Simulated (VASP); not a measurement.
ScS: single point with LDA

Crystal: ScS.

```
CELL_PARAMETERS angstrom
0.00000 2.54809 2.54809
2.54809 0.00000 2.54809
2.54809 2.54809 0.00000
ATOMIC_POSITIONS crystal
Sc 0.50000 0.50000 0.50000
S 0.00000 0.00000 0.00000
```

The cell isn't the ideal one: functional lda, volume scaled by 0.96.

- Program: VASP 6.6.1
- Task: single point
- Functional: LDA
- Potentials or basis: VASP PAW LDA potentials, release 64 (Sc_sv, S)
- Cutoff: 520 eV
- k mesh: 10 × 10 × 10
- Occupations: fermi-dirac, width 0.02 eV
- Spin: no spin polarisation
- Dipole correction: no
- Further INCAR settings: ALGO = Normal; EDIFF = 1e-07; NBANDS = 16

The pressure is 0.6 GPa. The band gap on the k mesh is none (metal or under the smearing width).

Levels at points of the mesh, in eV from the Fermi level:
```
           k point  band 5  band 6  band 7  band 8  band 9  band 10  band 11  band 12  band 13  band 14
(0.00, 0.00, 0.00)  -15.69   -2.90   -2.90   -2.90   -0.44    -0.44    -0.44     0.11     0.11     2.96
(0.50, 0.00, 0.00)  -14.09   -7.73   -5.13   -5.13    1.82     1.82     2.12     2.43     4.92     4.92
(0.50, 0.50, 0.00)  -14.47   -6.46   -4.20   -4.20   -2.44     1.04     2.40     2.40     2.86     3.59
```

Run time: 20 s on 1 thread of Intel(R) Xeon(R) Platinum 8488C (Sapphire Rapids), with other jobs on the host, peak memory 0.15 GiB.
